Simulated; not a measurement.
Sensitivity of the gradients in SnO₂ to the input

Cell: a computed structure from the Materials Project (it need not be an observed phase).

```yaml
crystal:
  lattice:
    - [-3.24890, 3.41447, 3.41402]
    - [3.24890, -3.41447, 3.41402]
    - [3.24890, 3.41447, -3.41402]
  atoms:
    - { symbol: Sn, position: [0.99640, 0.24640, 0.75000] }
    - { symbol: Sn, position: [0.00360, 0.75360, 0.25000] }
    - { symbol: Sn, position: [0.50000, 0.50000, 0.50000] }
    - { symbol: Sn, position: [0.50000, 0.00000, 0.00000] }
    - { symbol: O, position: [0.19350, 0.19623, 0.50272] }
    - { symbol: O, position: [0.69756, 0.75406, 0.94351] }
    - { symbol: O, position: [0.19350, 0.69078, 0.99728] }
    - { symbol: O, position: [0.31056, 0.75406, 0.55649] }
    - { symbol: O, position: [0.68944, 0.24594, 0.44350] }
    - { symbol: O, position: [0.30244, 0.24594, 0.05649] }
    - { symbol: O, position: [0.80650, 0.30922, 0.00272] }
    - { symbol: O, position: [0.80650, 0.80377, 0.49728] }
```

Sites (sets of like atoms) are named by element and the number of their first atom in this list.

Reference run. All values are calculated (DFT, PBE, plane waves and PAW, scalar-relativistic, 420 eV cutoff, Γ-centred 5×5×5 k-points, Fermi–Dirac smearing 0.02 eV), not measured.

(1) The input is changed as follows: `hamiltonian.xc`: pbe → pbesol; `scf.occupations.width`: 0.02 → not typed; `scf.occupations.method`: fermi_dirac → tetrahedron. What happens to V_zz (10²¹ V/m²) and η?

Answers

(1) 

```
site  atom  V_zz reference  η reference  V_zz changed  η changed
 Sn1     1            5.03         0.97          5.02       0.97
 Sn3     3            5.01         0.97          5.01       0.96
   O     5          -11.31         0.13        -11.24       0.13
```

The largest change of V_zz is on O, from -11.31 to -11.24. In per cent, |V_zz| changes by 0 on Sn, -1 on O (all sites that start above 0.5). Its pressure is -7 GPa, against -1 GPa in the reference run. SCF iterations: 7 and 7. New warnings: band table not solved further, tetrahedron derivatives may miss energy slope.

On the reference run: Without spin–orbit coupling (the program notes it for Sn) the gradients can shift by some per cent, and by up to a factor of two, as the program warns.

Run times: of two timed runs behind this (inputs of 12 atoms), the shorter took 17 s of wall time and the longer 21 s, on one thread of Arm Neoverse V2. Launch command: `dft run input.yaml --threads 1 --pin off --max-ram 2560MiB --backend cpu --events-out ev --progress --plain --runs-dir out`. The hosts were shared, and the program was a development build.
